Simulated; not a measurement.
# Y: levels along high-symmetry lines

```xyz
1
Lattice="0.0000 2.5520 2.5520 2.5520 0.0000 2.5520 2.5520 2.5520 0.0000" Properties=species:S:1:pos:R:3 pbc="T T T"
Y     0.0000    0.0000    0.0000
```

The cell is the one relaxed in the Materials Project (mp-9), not relaxed further here; entries there can be hypothetical.

Spin polarisation is left out, and whether a magnetic state lies lower isn't shown here.

Level of theory: DFT, r2SCAN, all-electron LAPW, scalar-relativistic.

Numerical set-up: a Γ-centred 12×12×12 k mesh, Fermi–Dirac smearing of 0.03 eV, basis error target 0.25 meV/atom, no spin polarisation.

Points in fractions of the reciprocal vectors of this cell: Γ (0, 0, 0), X (0.5, 0, 0.5), U (0.625, 0.25, 0.625), K (0.375, 0.375, 0.75), L (0.5, 0.5, 0.5), W (0.5, 0.25, 0.75). The path joins them by straight lines in the order Γ–X–U–K–Γ–L–W–X; legs that retrace an earlier one aren't tabulated. Energies are in eV from the Fermi level.

Metal or insulator at this level of theory?

No gap opens: metallic or semimetallic.

Tabulate bands 8 to 13, counted from the lowest band of the run, along the path.


```json
{"k (1/Å)": "0.00", "point": "Γ", "band 8": "-23.29", "band 9": "-23.29", "band 10": "-4.98", "band 11": "2.01", "band 12": "2.01", "band 13": "2.01"}
{"k (1/Å)": "0.31", "point": "", "band 8": "-23.32", "band 9": "-23.32", "band 10": "-4.46", "band 11": "1.39", "band 12": "2.30", "band 13": "2.30"}
{"k (1/Å)": "0.62", "point": "", "band 8": "-23.39", "band 9": "-23.39", "band 10": "-3.15", "band 11": "0.29", "band 12": "1.94", "band 13": "3.18"}
{"k (1/Å)": "0.92", "point": "", "band 8": "-23.46", "band 9": "-23.46", "band 10": "-1.96", "band 11": "-0.52", "band 12": "1.47", "band 13": "4.61"}
{"k (1/Å)": "1.23", "point": "X", "band 8": "-23.49", "band 9": "-23.49", "band 10": "-1.76", "band 11": "-0.81", "band 12": "1.96", "band 13": "5.55"}
{"k (1/Å)": "1.34", "point": "", "band 8": "-23.50", "band 9": "-23.49", "band 10": "-1.71", "band 11": "-0.78", "band 12": "1.87", "band 13": "5.32"}
{"k (1/Å)": "1.45", "point": "", "band 8": "-23.53", "band 9": "-23.48", "band 10": "-1.55", "band 11": "-0.68", "band 12": "1.62", "band 13": "4.84"}
{"k (1/Å)": "1.56", "point": "", "band 8": "-23.57", "band 9": "-23.47", "band 10": "-1.30", "band 11": "-0.56", "band 12": "1.31", "band 13": "4.31"}
{"k (1/Å)": "1.67", "point": "U", "band 8": "-23.61", "band 9": "-23.45", "band 10": "-0.98", "band 11": "-0.48", "band 12": "1.00", "band 13": "3.83"}
{"k (1/Å)": "1.85", "point": "", "band 8": "-23.62", "band 9": "-23.45", "band 10": "-0.76", "band 11": "-0.37", "band 12": "0.71", "band 13": "3.33"}
{"k (1/Å)": "2.04", "point": "", "band 8": "-23.61", "band 9": "-23.46", "band 10": "-0.63", "band 11": "-0.19", "band 12": "0.44", "band 13": "3.02"}
{"k (1/Å)": "2.23", "point": "", "band 8": "-23.62", "band 9": "-23.45", "band 10": "-0.76", "band 11": "-0.37", "band 12": "0.71", "band 13": "3.33"}
{"k (1/Å)": "2.42", "point": "K", "band 8": "-23.61", "band 9": "-23.45", "band 10": "-0.98", "band 11": "-0.48", "band 12": "1.00", "band 13": "3.83"}
{"k (1/Å)": "2.75", "point": "", "band 8": "-23.58", "band 9": "-23.39", "band 10": "-1.21", "band 11": "0.27", "band 12": "0.40", "band 13": "2.92"}
{"k (1/Å)": "3.07", "point": "", "band 8": "-23.43", "band 9": "-23.33", "band 10": "-2.92", "band 11": "0.56", "band 12": "1.63", "band 13": "2.91"}
{"k (1/Å)": "3.40", "point": "", "band 8": "-23.33", "band 9": "-23.30", "band 10": "-4.40", "band 11": "1.39", "band 12": "2.20", "band 13": "2.28"}
{"k (1/Å)": "3.73", "point": "Γ", "band 8": "-23.29", "band 9": "-23.29", "band 10": "-4.98", "band 11": "2.01", "band 12": "2.01", "band 13": "2.01"}
{"k (1/Å)": "3.99", "point": "", "band 8": "-23.31", "band 9": "-23.31", "band 10": "-4.59", "band 11": "1.57", "band 12": "2.17", "band 13": "2.17"}
{"k (1/Å)": "4.26", "point": "", "band 8": "-23.33", "band 9": "-23.33", "band 10": "-3.57", "band 11": "0.80", "band 12": "2.26", "band 13": "2.26"}
{"k (1/Å)": "4.53", "point": "", "band 8": "-23.36", "band 9": "-23.36", "band 10": "-2.44", "band 11": "0.39", "band 12": "1.98", "band 13": "1.98"}
{"k (1/Å)": "4.79", "point": "L", "band 8": "-23.37", "band 9": "-23.37", "band 10": "-1.99", "band 11": "0.41", "band 12": "1.83", "band 13": "1.83"}
{"k (1/Å)": "5.01", "point": "", "band 8": "-23.41", "band 9": "-23.38", "band 10": "-1.73", "band 11": "0.20", "band 12": "1.53", "band 13": "2.06"}
{"k (1/Å)": "5.23", "point": "", "band 8": "-23.51", "band 9": "-23.41", "band 10": "-1.03", "band 11": "-0.25", "band 12": "0.93", "band 13": "2.66"}
{"k (1/Å)": "5.44", "point": "", "band 8": "-23.61", "band 9": "-23.46", "band 10": "-0.63", "band 11": "-0.19", "band 12": "0.44", "band 13": "3.02"}
{"k (1/Å)": "5.66", "point": "W", "band 8": "-23.66", "band 9": "-23.50", "band 10": "-0.77", "band 11": "0.26", "band 12": "0.26", "band 13": "2.86"}
{"k (1/Å)": "5.82", "point": "", "band 8": "-23.59", "band 9": "-23.50", "band 10": "-0.97", "band 11": "-0.19", "band 12": "0.78", "band 13": "3.24"}
{"k (1/Å)": "5.97", "point": "", "band 8": "-23.54", "band 9": "-23.50", "band 10": "-1.35", "band 11": "-0.53", "band 12": "1.32", "band 13": "4.14"}
{"k (1/Å)": "6.12", "point": "", "band 8": "-23.50", "band 9": "-23.49", "band 10": "-1.65", "band 11": "-0.74", "band 12": "1.78", "band 13": "5.09"}
{"k (1/Å)": "6.28", "point": "X", "band 8": "-23.49", "band 9": "-23.49", "band 10": "-1.76", "band 11": "-0.81", "band 12": "1.96", "band 13": "5.55"}
```

Timing: the run behind this took 8.8 s of wall time on one thread (processor not recorded). Launch command: `dft run input.yaml --threads 1 --pin off --max-ram 2048MiB --backend cpu --events-out ev --progress --plain --runs-dir out`. The program was a development build.
